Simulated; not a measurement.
Input and command of a calculation (plane waves; scalar-relativistic PAW potentials unless the input names others):

```yaml
crystal:
  lattice:
    - [4.0492017771, 0.0, 0.0]
    - [-2.0246008885, 3.506711604, 0.0]
    - [0.0, 0.0, 6.0056803923]
  atoms:
    - { symbol: Ga, position: [0.3333333333, 0.6666666667, 0.9999088535] }
    - { symbol: Ga, position: [0.6666666667, 0.3333333333, 0.4999088535] }
    - { symbol: As, position: [0.3333333333, 0.6666666667, 0.3740911465] }
    - { symbol: As, position: [0.6666666667, 0.3333333333, 0.8740911465] }
basis:
  ecutwfc: "520 ev"
kpoints:
  mp_grid: { grid: [12, 12, 6] }
hamiltonian:
  xc: pbe
scf:
  occupations: { method: gaussian, width: 0.03 }
  max_iter: 60
output:
  forces: true
  eigenvalues: true
  stress: true
```

```bash
dft run input.yaml --threads 1 --pin off --max-ram 2560MiB --backend cpu --events-out ev --progress --plain --runs-dir out
```

Problem. Will this input run?

Solution. The program refuses it, because of a cutoff in the wrong unit (basis.ecutwfc: 420 → "520 ev"). With the sound run's settings it is accepted.

Abridged log:
```
Error: YAML parse error: error: line 12 column 12: unknown unit factor `ev` — a unit is read by its exact case: `eV` is a unit here, `ev` is not
  --> <input>:12:12
   |
10 |     - { symbol: As, position: [0.6666666667, 0.3333333333, 0.8740911465] }
11 | basis:
12 |   ecutwfc: "520 ev"
   |            ^ unknown unit factor `ev` — a unit is read by its exact case: `eV` is a unit here, `ev` is not
13 | kpoints:
14 |   mp_grid: { grid: [12, 12, 6] }
   |
```